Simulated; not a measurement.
Method: DFT PBE, scalar-relativistic, plane waves, PAW. Settings: cutoff 420 eV, Γ-centred meshes spaced at most about 0.3 Å⁻¹, and about 0.25 Å⁻¹ or finer for metals (2π included), Gaussian smearing. No spin polarisation.

All energies are static (0 K, no zero-point motion).

Problem. Which of these relaxed structures of SiNi is the lowest in energy?
A.

```
Si Ni
1.0
     1.33915    0.77316    3.71900
    -1.33915    0.77316    3.71900
     0.00000   -1.54632    3.71900
Si Ni
1 1
Direct
  0.50000 0.50000 0.50000
  0.00000 0.00000 0.00000
```

B.

```
Si Ni
1.0
     0.00000    2.37013    2.37013
     2.37013    0.00000    2.37013
     2.37013    2.37013    0.00000
Si Ni
1 1
Direct
  0.00000 0.00000 0.00000
  0.50000 0.50000 0.50000
```

Solution. A. The other, B, lies 0.36 eV/atom higher. Forms: A CuPt (L1_1) type, R-3m; B rock salt type, Fm-3m. Counting Si atoms around Ni (those within 1.25 times the shortest such distance or 1.15 times the sum of covalent radii, 1.27 where that leaves under three): A has Ni 6; B has Ni 6. Both come from invented guesses. The lowest form computed isn't among them: it has the MnP type, space group Pnma (No. 62), 12.2 Å³/atom, is reached from a measured cell (COD) and lies 166 meV/atom below the best shown.

A magnetic state wasn't ruled out in cells without spin, among them R-3m. Cells relaxed within their symmetry can be saddle points. Some types were kept out of the candidates beforehand, so the set may lack a known form.
